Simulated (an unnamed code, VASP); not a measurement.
**SiRu in VASP and in the unnamed code**

```
Si Ru
1.0
     2.91612    0.00000    0.00000
     0.00000    2.91612    0.00000
     0.00000    0.00000    2.91612
Si Ru
1 1
Direct
  0.50000 0.50000 0.50000
  0.00000 0.00000 0.00000
```

The cell comes from a database or a generator and needn't be the stable form of this composition.

Alike in both runs: task single point; functional PBE; k mesh 6 × 6 × 6; occupations gaussian, width 0.1 eV; no spin polarisation.

|  | VASP | unnamed code |
| --- | --- | --- |
| version | VASP 6.6.1 | unnamed code |
| potentials or method | VASP PAW PBE potentials, release 64 (Si, Ru_pv) | scalar-relativistic, plane waves, PAW |
| plane-wave cutoff (eV) | 520 | 420 |
| valence electrons in the cell | 18 | 20 |

```tsv
	VASP	unnamed code	unnamed code less VASP
gap on the k mesh at the Fermi level (eV)	none	none	-
pressure (GPa)	6.0	6.0	+0.01
```

A gap of «none» marks a metal or a gap that the smearing closes. With one functional, cell and mesh, what is left measures potentials, basis and numerics. The two sets of potentials don't hold the same shells in valence.

Cost of the runs:

- unnamed code: 1.2 s of wall time on 1 thread of an Intel Xeon Platinum 8259CL (Skylake/Cascade Lake), started by `dft run input.yaml --threads 1 --pin off --max-ram 2560MiB --backend cpu --events-out ev --progress --plain --runs-dir out`.

Each run was timed once on a host shared with other jobs, which can slow it. A time includes anything else that the run computed. The unnamed code was a development build.
